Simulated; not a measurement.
**Relaxing Ba₆Mg₂₃**

All numbers below come from an electronic-structure code, DFT PBE, scalar-relativistic, plane waves, PAW. Cutoff 420 eV, Γ-centred k mesh, Gaussian smearing, no spin polarisation in the final step.

A relaxed cell is given with its space group left out.

```
CELL_PARAMETERS angstrom
0.00000 7.60976 7.60976
7.60976 0.00000 7.60976
7.60976 7.60976 0.00000
ATOMIC_POSITIONS crystal
Ba 0.21288 0.78712 0.21288
Ba 0.21288 0.78712 0.78712
Ba 0.21288 0.21288 0.78712
Ba 0.78712 0.21288 0.21288
Ba 0.78712 0.78712 0.21288
Ba 0.78712 0.21288 0.78712
Mg 0.62264 0.62264 0.62264
Mg 0.17674 0.46977 0.17674
Mg 0.00000 0.50000 0.50000
Mg 0.50000 0.50000 0.50000
Mg 0.82326 0.82326 0.82326
Mg 0.82326 0.82326 0.53023
Mg 0.17674 0.17674 0.46977
Mg 0.62264 0.62264 0.13208
Mg 0.37736 0.86792 0.37736
Mg 0.50000 0.50000 0.00000
Mg 0.13208 0.62264 0.62264
Mg 0.86792 0.37736 0.37736
Mg 0.82326 0.53023 0.82326
Mg 0.17674 0.17674 0.17674
Mg 0.46977 0.17674 0.17674
Mg 0.50000 0.00000 0.50000
Mg 0.62264 0.13208 0.62264
Mg 0.37736 0.37736 0.37736
Mg 0.37736 0.37736 0.86792
Mg 0.50000 0.00000 0.00000
Mg 0.53023 0.82326 0.82326
Mg 0.00000 0.50000 0.00000
Mg 0.00000 0.00000 0.50000
```

The zero of energy is the elements' standard structures at the same level; no fitted shifts are applied.

Question: What space group does it have?

Answer: Fm-3m (No. 225). Conventional cell: a = 15.220 Å. Ba has 12 Mg at 3.64–3.85 Å; around Mg on Wyckoff site f (8 atoms of the primitive cell) lie 7 Mg at 3.23–3.32 Å, 3 Ba at 3.64 Å and 3 Mg at 3.73 Å; Mg on Wyckoff site f (8 atoms of the primitive cell) has 9 Mg at 3.12–3.27 Å and 3 Ba at 3.84 Å; around Mg on Wyckoff site d (6 atoms of the primitive cell) lie 4 Mg at 3.12 Å, 4 Mg at 3.32 Å and 4 Ba at 3.85 Å.

Question: How far does it lie from the elements in energy?

Answer: -0.08 eV/atom.

Question: Is it a metal?

Answer: Yes, bands cross the Fermi level on the 4×4×4 mesh.

The final run used a 4×4×4 mesh on its 29-atom cell and 0.10 eV smearing. For metals, differences of a few meV/atom aren't resolved.

Cost: 2 runs of about 6.7 core-minutes in all, on Arm Neoverse V2 (shared hosts).